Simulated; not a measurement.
Crystal: CdS.

```
Cd S
1.0
     4.26117    0.00000    0.00000
    -2.13058    3.69028    0.00000
     0.00000    0.00000    5.80417
Cd S
1 1
Direct
  0.00000 0.00000 0.44269
  0.66667 0.33333 0.43431
```

Measurements of this composition are mostly on another form, of space group No. 186.

| Item | Value |
| --- | --- |
| Program | unnamed code |
| Task | relaxation of cell and atoms |
| Functional | HF |
| Potentials or basis | built-in PAW |
| Cutoff | 420 eV (not typed: the program's choice for these potentials) |
| k mesh | 4 × 4 × 3 |
| Occupations | fermi-dirac, width 0.05 eV |
| Spin | no spin polarisation |

At the start: volume 45.64 Å³/atom.

Problem. How do energy, volume and symmetry change on relaxing?

Solution. It ends after 18 steps and the volume is 64.08 Å³/atom (+40.4 %); space group P-6m2 (No. 187, to 0.05 Å).

Step by step:
| step | energy change (eV) | largest force (eV/Å) | volume (Å³) |
| --- | --- | --- | --- |
| 1 | 0.0000 | 0.0124 | 91.27 |
| 2 | -0.0100 | 0.0189 | 94.13 |
| 3 | -0.0095 | 0.0125 | 94.50 |
| 4 | -0.0054 | 0.0009 | 96.94 |
| 5 | 0.0020 | 0.0098 | 101.56 |
| 6 | 0.0075 | 0.0129 | 106.26 |
| 7 | 0.0144 | 0.0125 | 110.94 |
| 8 | 0.0113 | 0.0016 | 109.33 |
| 9 | 0.0126 | 0.0019 | 110.13 |
| 10 | -0.0231 | 0.0016 | 110.13 |
| 11 | -0.0231 | 0.0005 | 110.17 |
| 12 | -0.0227 | 0.0006 | 110.34 |
| 13 | -0.0185 | 0.0018 | 112.40 |
| 14 | -0.0099 | 0.0024 | 117.01 |
| 15 | -0.0032 | 0.0015 | 121.65 |
| 16 | 0.0025 | 0.0013 | 126.34 |
| 17 | 0.0052 | 0.0000 | 128.17 |
| 18 | -0.0239 | 0.0000 | 128.17 |

Final structure:
```
CELL_PARAMETERS angstrom
4.32565 0.00000 0.00000
-2.16282 3.74612 0.00000
0.00000 0.00000 7.90945
ATOMIC_POSITIONS crystal
Cd 0.00000 0.00000 0.43850
S 0.66667 0.33333 0.43850
```

Caveat: the k mesh is coarse (spacing up to 0.43 Å⁻¹), so the values aren't converged, least of all with exact exchange; the volume moved by over 15 %; the plane-wave basis is chosen anew once the cell has moved, so the energies of steps on either side of that aren't comparable; the PAW data sets come from PBE, with cores solved anew for the run's functional, which leaves a small shift of forces and pressure.

Timing: the HF cell relaxation behind this (2 atoms in its input) took 3.1 min of wall time on one NVIDIA H100 GPU, with 2 threads of AMD EPYC 7R13 (Zen 3). The host was shared with other jobs. The program was a development build.
